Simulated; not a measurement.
The system is V.

```xyz
1
Lattice="-1.3777 1.6412 1.6479 1.5050 -1.4913 1.6253 1.2725 1.3861 -1.4980" Properties=species:S:1:pos:R:3 pbc="T T T"
V     0.0000    0.0000    0.0000
```

The cell isn't the ideal one: cell sheared at random, sigma 0.1, atoms nudged by 0.01 Å.

Base run:

```yaml
Program: an electronic-structure code
Functional: PBE
Potentials_or_basis: built-in PAW
Cutoff: "420 eV (not typed: the program's choice for these potentials)"
k_mesh: 9 × 10 × 11
Occupations: fermi-dirac, width 0.05 eV
Spin: collinear spin, ferromagnetic start
Starting_moments: "[1.5] μB"
Fixed_moment: 1.5 μB
```

Its results: pressure 10.9 GPa; site moments V +1.12 μB.

Problem. The run is repeated on the same cell with these changes: fixed moment from 1.5 μB to 3 μB; moments at the start from [1.5] to [3.0]. What comes out?

Solution. Pressure 42.5 GPa; site moments V +2.24 μB.

Caveats: the total moment is fixed, so each spin has its own Fermi level; the thresholds are loose for stress; the pressure on the cell as given is tens of GPa (some runs).

Timing: of two timed runs behind this (PBE single point), the shorter took 6.6 s of wall time and the longer 7.3 s, on 2 threads of Arm Neoverse V1. The hosts were shared, and the program was a development build.
